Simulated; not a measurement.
Cu: one input, then a changed one

The cell is COD entry 5000216, as deposited and not checked against the literature; nothing was relaxed. The listed cell was then made from it by scaling, straining or moving an atom.

First run: DFT, LDA, PAW with the program's default frozen-core files, scalar-relativistic.

Command: `dft run input.yaml --threads 1 --pin off --max-ram 2048MiB --backend cpu --events-out ev --progress --plain --runs-dir out` The run took about 4.4 s on 1 thread of a shared machine.

```yaml
crystal:
  lattice:
    - [0.0, 1.8312856224, 1.8312856224]
    - [1.8312856224, 0.0, 1.8312856224]
    - [1.8312856224, 1.8312856224, 0.0]
  atoms:
    - { symbol: Cu, position: [0.0, 0.0, 0.0] }
kpoints:
  mp_grid: { grid: [19, 19, 19] }
scf:
  occupations: { method: fermi_dirac, width: 0.08 }
hamiltonian:
  xc: lda
  pseudopotentials: { kind: paw }
output:
  forces: true
  stress: true
  eigenvalues: true
  efg: { contact_densities: true }
  write_density: true
  write_potential: true
  elf: true
  volumetric_format: npy
```

Result: converged; pressure -16.89 GPa; 6 SCF iterations.

The input is then changed:

```diff
@@ -7,5 +7,5 @@
     - { symbol: Cu, position: [0.0, 0.0, 0.0] }
 kpoints:
-  mp_grid: { grid: [19, 19, 19] }
+  mp_grid: { grid: [10, 10, 10] }
 scf:
   occupations: { method: fermi_dirac, width: 0.08 }
@@ -13,4 +13,5 @@
   xc: lda
   pseudopotentials: { kind: paw }
+  dispersion: d3bj
 output:
   forces: true
@@ -18,7 +19,3 @@
   eigenvalues: true
   efg: { contact_densities: true }
-  write_density: true
-  write_potential: true
-  elf: true
-  volumetric_format: npy
```

Task: Predict the outcome of the changed run.

Result: It converged; pressure -24.3 GPa; 6 SCF iterations.

The results part of its log:

```
SCF 1 converged in 6 iterations: F = -6556.189574 eV  dr2 = 4.99e-12
  greatest PAW one-centre occupation: 1.000 electrons in one spin orbital (limit 2), on the Cu atom at site 0 (counted from 0), in its partial waves of l = 0
SCF converged after 6 iterations
Free energy (F): -6556.189574 eV
Harris-Foulkes:  -6556.189574 eV  (|F-HF|=6.37e-12)
Internal energy: -6556.178415 eV  (E = F + TS)
E sigma→0 (E₀):  -6556.183994 eV
Entropy (-TS):   -0.011159 eV (-11.159 meV/atom)
Fermi energy:    15.420742 eV
--- Per-component energies (eV) ---
  E_band       = -377.774930
  E_kinetic    = 299.947183
  E_local      = -4124.595668  (includes V_loc(G=0)·N_el)
  E_nonlocal   = 394.416103
  E_hartree    = 1810.123530
  E_xc         = -88.729099
  E_vxc        = -115.069078  (∫ρ·V_xc dr)
  E_paw        = -1593.592746  (= ΣΔE_a)
  E_vpaw       = -452.720551  (= ΣTr[D̂ρ^β])
  E_aug_tail   = 0.000202  (compensation charges beyond the density's cutoff)
  E_ewald      = -3253.637763
  E_disp       = -0.559816  (pairwise vdW)
  E_core_change = 0.449660  (= ΣΔE_core)
  E_smearing   = -0.011159  (= −TS)
  E_closure    = -0.000000  (closes the sum)
  Σ components = -6556.189574   (vs F -6556.189574, Δ=0.00e0)
--- Forces (eV/Å), atoms counted from 1 ---
  atom   1  Cu    -0.00000000    -0.00000000     0.00000000
  max |Σ_I F_I| component: 4.11e-33 eV/Å
--- Stress (GPa, compression-positive) ---
      -24.297413       0.000000       0.000000
        0.000000     -24.297413      -0.000000
        0.000000      -0.000000     -24.297413
  P = ⅓ Tr σ = -24.2974 GPa (-242.974 kbar)
--- PAW observables at the nuclei: V_zz in 10²¹ V/m², potentials from the cell's mean, atoms counted from 1 ---
  atom   1  Cu V_zz =    -0.000000   η = 0.0000   by run symmetry: forbidden
            electrostatic potential = -3760.477271 V   contact ρ = 146778.991605 e/Å³
--- Band table (eV; the first three rows and the last of 47) ---
  k-point 0: bands = ["-96.1548", "-53.9172", "-53.9172", "-53.9172", "6.3806", "12.5719", "12.5719", "12.5719", "13.3709", "13.3709", "37.9039", "39.8864", "39.8864", "39.8864"]
  k-point 1: bands = ["-96.1536", "-53.9262", "-53.9186", "-53.9186", "6.7337", "12.5028", "12.6338", "12.6338", "13.3495", "13.3495", "35.0900", "38.4395", "39.0192", "39.0192"]
  k-point 2: bands = ["-96.1506", "-53.9499", "-53.9221", "-53.9221", "7.7491", "12.3644", "12.7277", "12.7277", "13.3700", "13.3700", "30.0048", "37.9219", "37.9219", "38.0460"]
  k-point 46: bands = ["-96.1391", "-53.9887", "-53.9721", "-53.9540", "11.4482", "11.7841", "12.4794", "13.4082", "14.0468", "20.2166", "22.9383", "23.1449", "24.4938", "40.3138"]
```
